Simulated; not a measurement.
A crystal relaxed with r2SCAN has space group Pnma (No. 62) and a = 8.248 Å, b = 11.663 Å, c = 8.144 Å.

| atom | site | x | y | z |
| --- | --- | --- | --- | --- |
| Cs | 4c | 0.4585 | 0.2500 | 0.5109 |
| Sn | 4b | 0.0000 | 0.5000 | 0.5000 |
| Xx | 4c | 0.9966 | 0.7500 | 0.5524 |
| Xx | 8d | 0.2143 | 0.0263 | 0.7865 |

The r2SCAN gap is direct at Γ: 1.00 eV. The HSE06 gap is direct at Γ: 1.29 eV. Meshes: r2SCAN 4×2×4, HSE06 2×2×2.

**Question.** Which element is Xx?
A. H
B. I
C. Cl
D. Br

**Answer.** D. Xx is Br: CsSnBr3 (Pnma) from a database of computed structures. Around Cs lie 9 Br at 3.74–4.43 Å; around Sn lie 6 Br at 2.94–2.95 Å; around Br lie 2 Sn at 2.95 Å and 3 Cs at 3.75–4.43 Å; around Br lie 2 Sn at 2.94 Å and 3 Cs at 3.74–3.99 Å.

Calculated for a static, non-magnetic cell.

Spin-orbit coupling is left out, which matters wherever the heavy atoms make up the band edges.

The meshes of the hybrids are coarse, so their gaps aren't converged to the digits shown.

Cost: 6 timed runs behind this (inputs of 20 atoms) needed 6.1 to 95 s of wall time each (median 17 s), on one NVIDIA H100 GPU, with 4 threads of AMD EPYC 7R13 (Zen 3). Among them: r2SCAN single point, 7.2 s; HSE06 single point, 79 s. This isn't a like-for-like benchmark. The hosts were shared, and the program was a development build.
